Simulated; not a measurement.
A 4-atom cell of GaAs (P6_3mc) from a materials database was put through the program (plane waves). The input holds the cell as the database lists it.

Structure:
```cif
data_structure
_symmetry_space_group_name_H-M 'P 1'
_symmetry_Int_Tables_number 1
_cell_length_a 3.9936
_cell_length_b 3.9936
_cell_length_c 6.5861
_cell_angle_alpha 90.000
_cell_angle_beta 90.000
_cell_angle_gamma 120.000
_cell_volume 90.97
loop_
_atom_site_label
_atom_site_type_symbol
_atom_site_fract_x
_atom_site_fract_y
_atom_site_fract_z
_atom_site_occupancy
Ga1 Ga 0.33333 0.66667 0.99998 1
Ga2 Ga 0.66667 0.33333 0.49998 1
As1 As 0.33333 0.66667 0.37402 1
As2 As 0.66667 0.33333 0.87402 1
```

Abridged output:
```
Crystal: 4 atoms, lattice volume = 90.968 Å³
Basis set: ecut = 420 eV, 1763 PW (Γ)
Bands: 34, of which v1, the nominal top of the filled ones, is band 28 counted from 1 (27 counted from 0)
Symmetry: 12 space group operations
Space group: P63mc (ITA 186)
k-points: 21 of 144 (time reversal used)
preconditioner: auto → Resta (q_TF=auto, 2.516 Å⁻¹)  ε∞=3.6  [insulator: Δε(μ)=0.461 eV  σ=0.020 eV  ℏωp=23.4 eV]
SCF 1 converged in 7 iterations: F = -17279.617430 eV  dr2 = 1.28e-8
relax step 1: F+E_penalty+E_count = -17279.61742965 eV  max|allowed force component| = 1.458e-2 eV/Å  Δτ_max = 0.0000 Å  P = +2.747 GPa  Ω = 90.968 Å³
SCF 2 converged in 6 iterations: F = -17279.647303 eV  dr2 = 1.43e-7
relax step 2: F+E_penalty+E_count = -17279.64730342 eV  max|allowed force component| = 1.022e-2 eV/Å  Δτ_max = 0.0014 Å  P = +0.429 GPa  Ω = 94.117 Å³
SCF 3 converged in 4 iterations: F = -17279.648049 eV  dr2 = 3.00e-7
relax step 3: F+E_penalty+E_count = -17279.64804903 eV  max|allowed force component| = 2.721e-3 eV/Å  Δτ_max = 0.0010 Å  P = +0.030 GPa  Ω = 94.726 Å³
SCF 4 converged in 8 iterations: F = -17279.648867 eV  dr2 = 1.28e-11
relax step 4: F+E_penalty+E_count = -17279.64886651 eV  max|allowed force component| = 2.708e-3 eV/Å  Δτ_max = 0.0000 Å  P = +0.031 GPa  Ω = 94.726 Å³  (SCF on a basis re-selected at this cell)
SCF converged after 8 iterations
Free energy (F): -17279.648867 eV
Internal energy: -17279.648816 eV  (E = F + TS)
E sigma→0 (E₀):  -17279.648841 eV
Entropy (-TS):   -0.000050 eV (-0.013 meV/atom)
Fermi energy:    7.745525 eV
--- Per-component energies (eV) ---
  E_band       = -653.889500
  E_kinetic    = 436.541111
  E_local      = -7982.632322
  E_nonlocal   = -491.276536
  E_hartree    = 4008.543300
  E_xc         = -295.612595
  E_vxc        = -273.214375
  E_paw        = -7649.231359
  E_vpaw       = -360.393979
  E_ewald      = -5305.980221
  E_smearing   = -0.000050
--- Forces (eV/Å), atoms counted from 1 ---
  atom   1  Ga      0.00000      0.00000    -0.00271
  atom   2  Ga      0.00000      0.00000    -0.00271
  atom   3  As      0.00000      0.00000      0.00271
  atom   4  As      0.00000      0.00000      0.00271
--- Stress (GPa, compression-positive) ---
        0.048222       0.000000       0.000000
        0.000000       0.048222       0.000000
        0.000000       0.000000      -0.004891
  P = ⅓ Tr σ = 0.0305 GPa (0.305 kbar)
--- Relaxed structure (3 steps of the walk, 3 accepted, 1 SCFs on fresh bases) ---
  F+E_penalty+E_count = -17279.64886651 eV   max|allowed force component| = 2.708e-3 eV/Å
  cell:  # Å, volume = 94.7256 Å³
    - [4.049886, 0.000000, 0.000000]
    - [-2.024943, 3.507304, 0.000000]
    - [0.000000, 0.000000, 6.668850]
  atoms:
    - { symbol: Ga, position: [0.333333, 0.666667, 0.999921] }
    - { symbol: Ga, position: [0.666667, 0.333333, 0.499921] }
    - { symbol: As, position: [0.333333, 0.666667, 0.374079] }
    - { symbol: As, position: [0.666667, 0.333333, 0.874079] }
```

Q: What input produced it? Give the YAML.

A:
```yaml
crystal:
  # lattice and atoms as above
kpoints:
  mp_grid: { grid: [6, 6, 4] }
hamiltonian:
  xc: pbe
scf:
  occupations: { method: fermi_dirac, width: 0.02 }
relax:
  f_tol: 0.005
  cell: {}
```
The relax steps with a changing cell volume need the relax block with cell. The lines shown narrow the functional down without fixing it; this is the one that was run. Keys that only write grids to files are left aside. This is the file that was run; thresholds and some counts can't be read off the log exactly.

Run as `dft run input.yaml --threads 2 --pin off --max-ram 2211MiB --backend cpu --events-out ev --progress --plain --runs-dir out`. Wall time 21 s on 2 threads of Arm Neoverse N1, with other jobs on the host; peak host memory 0.38 GiB.

(Simulation; spin polarisation is off.)
